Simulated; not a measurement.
HCN on a (100) slab of LiF (Fm-3m (No. 225)), 4 planes, outer planes LiF (top) and LiF (bottom), 1 a cell of 33.1 Å², relaxed and still whole (its atoms last):

```
CELL_PARAMETERS angstrom
5.75170 0.00000 0.00000
0.00000 5.75170 0.00000
0.00000 0.00000 24.10060
ATOMIC_POSITIONS crystal
Li 0.25000 0.25000 0.33194
Li 0.25000 0.75000 0.33194
Li 0.75000 0.25000 0.33194
Li 0.75000 0.75000 0.33194
F 0.50000 0.50000 0.33194
F 0.50000 0.00000 0.33194
F 0.00000 0.50000 0.33194
F 0.00000 0.00000 0.33194
Li 0.50000 0.50000 0.41632
Li 0.50000 0.00000 0.41632
Li 0.00000 0.50000 0.41632
Li 0.00000 0.00000 0.41632
F 0.75000 0.75000 0.41632
F 0.75000 0.25000 0.41632
F 0.25000 0.75000 0.41632
F 0.25000 0.25000 0.41632
Li 0.74962 0.75017 0.50116
Li 0.74952 0.24978 0.50119
Li 0.25040 0.74986 0.50113
Li 0.25048 0.25001 0.50109
F 0.99958 0.99996 0.50052
F 0.99945 0.49994 0.50057
F 0.50041 0.99989 0.50076
F 0.50056 0.50000 0.50069
Li 0.00155 0.00014 0.58239
Li 0.00079 0.49970 0.58276
Li 0.49822 0.99993 0.58393
Li 0.49934 0.50002 0.58331
F 0.24953 0.25019 0.58542
F 0.24932 0.74948 0.58522
F 0.75049 0.24974 0.58635
F 0.75078 0.75011 0.58668
C 0.63252 0.92988 0.72517
N 0.43146 0.93739 0.72490
H 0.81990 0.92318 0.72538
```

Computed with DFT PBE, scalar-relativistic, plane waves, PAW. Cutoff 420 eV; k points 3×3×1 on the computed 35-atom cell (Γ-centred); Gaussian smearing, width 0.05 eV; no spin polarisation. A dipole correction removes the field between periodic images along c.

It binds with 0.12 eV a molecule against the clean slab and the free molecule (no zero-point or thermal terms); its shortest contact is N–Li 3.44 Å. Take first-order desorption with no barrier to adsorption, no reaction on the face and an assumed prefactor of 10^13 s⁻¹.

Question: How long does a molecule stay at 473 K?

Answer: τ = ν⁻¹·exp(E/k_BT) with k_BT = 0.0408 eV: E/k_BT = 2.9, so τ ≈ 2×10^-12 s. At about one hit a site a second (10⁻⁶ mbar) the coverage is near τ × 1 s⁻¹, so a layer needs more than atmospheric pressure.

Question: Where does its peak lie in a desorption experiment heated at 5 K/s?

Answer: The peak obeys E/(k_B·T_p²) = (ν/β)·exp(−E/k_BT_p). Solving gives T_p ≈ 48 K (E/k_BT_p = 28.8). An error of 0.1 eV in E moves it by about 40 K, and larger molecules have larger prefactors, which lowers it.

Question: Is this physisorption or chemisorption?

Answer: The tightest contact, C–Li 3.51 Å, is 1.72 times the sum of covalent radii, and deformation and lateral interaction add up to -0.09 eV; under 0.01 e cross the plane between them. This is physisorption.

This functional has no dispersion correction, so weak binding is underestimated.

Cost: 7 runs of about 54 core-minutes in all, on Arm Neoverse V1 (shared hosts).